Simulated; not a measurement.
Te2Pd (Merenskyite):

```
CELL_PARAMETERS angstrom
4.03650 0.00000 0.00000
-2.01825 3.49571 0.00000
0.00000 0.00000 5.12620
ATOMIC_POSITIONS crystal
Te 0.66667 0.33333 0.75000
Te 0.33333 0.66667 0.25000
Pd 0.00000 0.00000 0.00000
```

* Program: an electronic-structure code
* Task: relaxation of cell and atoms
* Functional: PBEsol
* Potentials or basis: all-electron LAPW, scalar-relativistic
* Basis error allowed: 0.002 eV/atom
* k mesh: 8 × 8 × 5
* Occupations: fermi-dirac, width 0.05 eV
* Spin: no spin polarisation

At the start: volume 24.11 Å³/atom.

Task: How do energy, volume and symmetry change on relaxing?

Result: Over 5 steps the energy falls by 18.8 meV/atom and the volume is 23.93 Å³/atom (-0.8 %); space group P-3m1 (No. 164, to 0.05 Å).

Step by step:
| step | energy change (eV) | largest force (eV/Å) | volume (Å³) |
| --- | --- | --- | --- |
| 1 | 0.0000 | 0.7094 | 72.33 |
| 2 | -0.0549 | 0.0611 | 72.35 |
| 3 | -0.0563 | 0.0124 | 71.64 |
| 4 | -0.0563 | 0.0016 | 71.78 |
| 5 | -0.0564 | 0.0016 | 71.78 |

Final structure:
```yaml
crystal:
  lattice:
    - [4.03861, 0.00000, 0.00000]
    - [-2.01931, 3.49754, 0.00000]
    - [0.00000, 0.00000, 5.08192]
  atoms:
    - { symbol: Te, position: [0.66667, 0.33333, 0.73358] }
    - { symbol: Te, position: [0.33333, 0.66667, 0.26642] }
    - { symbol: Pd, position: [0.00000, 0.00000, 0.00000] }
```

Timing: the PBEsol cell relaxation behind this (3 atoms in its input) took 2.1 min of wall time on 2 threads of Intel Xeon at 2.5 GHz (Skylake/Cascade Lake), with a peak memory of 0.54 GiB. Launch command: `dft run input.yaml --threads 2 --pin off --max-ram 8192MiB --backend cpu --events-out ev --progress --plain --runs-dir out`. The host was shared, and the program was a development build.
